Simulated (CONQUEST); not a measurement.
The system is CdO (Monteponite).

```
Cd O
1.0
     3.32269    0.00000    0.00000
     0.00000    3.32269    0.00000
     0.00000    0.00000    4.69900
Cd O
2 2
Cartesian
  0.0000 0.0000 0.0000
  1.6613 1.6613 2.3495
  0.0000 0.0000 2.3495
  1.6613 1.6613 0.0000
```

Base run:

```yaml
Program: CONQUEST 1.3
Functional: PBE
Potentials_or_basis: PseudoDojo NC PBE, SZ, grid cutoff 150 Ha
k_mesh: 8 × 8 × 6
Occupations: fermi-dirac, width 0.05 eV
Spin: no spin polarisation
```

Its results: band gap on the k mesh none (metal or under the smearing width); pressure 21.4 GPa.

Problem. The run is repeated on the same cell with these changes: potentials or basis from PseudoDojo NC PBE, SZ, grid cutoff 150 Ha to PseudoDojo NC PBE, SZP, grid cutoff 150 Ha. What comes out?

Solution. Band gap on the k mesh none (metal or under the smearing width); pressure 13.7 GPa.

Caveats: the atomic basis is small; the basis of atomic orbitals isn't converged, which shifts pressures, moduli and gaps; the run breaks the cell's symmetry a little; so large a pressure means that the cell lies far from this level's equilibrium, or that cutoff or potentials fall short (some runs).

Cost: of two timed runs behind this (PBE single point), the shorter needed 19 s of wall time and the longer 48 s, on one thread of AMD EPYC 7B13 (Zen 3) or Intel Xeon Platinum 8559C (Emerald Rapids). Launch command: `Conquest`. The hosts were shared with other jobs.
